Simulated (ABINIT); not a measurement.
HfPbO3:

```xyz
5
Lattice="4.1555 0.0000 0.0000 0.0000 4.1555 0.0000 0.0000 0.0000 4.1555" Properties=species:S:1:pos:R:3 pbc="T T T"
Pb    0.0000    0.0000    0.0000
Hf    2.0777    2.0777    2.0777
O     2.0777    2.0777    0.0000
O     2.0777    0.0000    2.0777
O     0.0000    2.0777    2.0777
```

The cell comes from a database or a generator and needn't be the stable form of this composition.

Base run:

| Property | Result |
| --- | --- |
| Program | ABINIT 10.8.3 (patched build) |
| Functional | LDA |
| Potentials or basis | JTH PAW LDA v2.0 sp |
| Cutoff | 517 eV |
| k mesh | 5 × 5 × 5 |
| Occupations | fermi-dirac, width 0.05 eV |
| Spin | no spin polarisation |

Its results: band gap on the k mesh 2.75 eV, indirect (least direct gap 3.02 eV).

Q: The run is repeated on the same cell with these changes: potentials or basis from JTH PAW LDA v2.0 sp to PseudoDojo NC SR LDA v0.4.1 standard; cutoff from 517 eV to 952 eV; valence electrons from 34 to 44. What comes out?

A: Band gap on the k mesh 2.83 eV, indirect (least direct gap 3.06 eV).

Caveats: spin-orbit coupling is left out, which as a rule narrows the gap of such compounds by several tenths of an eV; an odd mesh through Γ misses points on the zone boundary, where band edges often lie; this set keeps more shells in the core, which shifts pressures and gaps (some runs).

Timing: of two timed runs behind this (LDA single point; inputs of 5 atoms), the shorter needed 50 s of wall time and the longer 64 s, on one thread of AMD EPYC (Zen 3) or Arm Neoverse V2. Launch command: `abinit run.abi > log 2>&1`. The hosts were shared, so the times are rough.
